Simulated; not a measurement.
Does CaHfO3 in Pm-3m form from CaO and HfO2?

Plane-wave DFT with scalar-relativistic PAW potentials, cutoff 420 eV, Γ-centred meshes chosen by cell and gap, Gaussian smearing with energies taken to zero width. Every cell was relaxed (cell and atoms) in a run of its own, within the symmetry of its start. Functional: PBE.

The ternary relaxed to Pm-3m, 5 atoms in the computed cell, a = 4.113 Å; sites (symmetry × multiplicity) Ca m-3m × 1, Hf m-3m × 1, O 4/mm.m × 3.

Total energies hold large constants for each element; a whole number of eV per atom of each element is taken off below, which cancels in a balanced reaction.

| compound | lowest structure computed | structures tried | V (Å³/atom) | gap on mesh (eV) | E (eV per formula unit, common shift removed) |
| --- | --- | --- | --- | --- | --- |
| CaHfO3 | Pm-3m | 1 | 13.92 | 3.70 | -15.9893 |
| CaO | Fm-3m | 3 | 14.09 | 3.66 | -5.7228 |
| HfO2 | I4_1/amd | 11 | 14.33 | 4.43 | -10.6928 |

Task: Balance the reaction and work out its energy at 0 K.

Result: The balance is CaO + HfO2 → CaHfO3. ΔE = 0.426 eV per formula unit, 85 meV/atom, and the volume changes by -2.2 %. This form of the ternary lies above these binaries, so at 0 K it is at best metastable, by at least this much. Against the elements it is bound by 3.17 eV/atom, 37 times the size of this reaction energy: the binaries together are bound more strongly still, and stability is decided by the small difference. A lower form of a binary that wasn't tried would raise the value, and a lower form of the ternary would lower it. This functional puts HfO2 lowest in I4_1/amd, which isn't its usual phase at room temperature.

Spin-orbit coupling is left out, which matters for the bands of heavy elements.

Timing: 6 timed runs behind this took 1.6 s to 2 min of wall time each (median 10 s), on 1 to 4 threads of various Arm Neoverse and Intel Xeon processors (where recorded). Launch command of the longest: `dft run input.yaml --threads 1 --pin off --max-ram 2560MiB --backend cpu --events-out ev --progress --plain --runs-dir out`. Some hosts were shared, so the times are rough. The program was a development build.
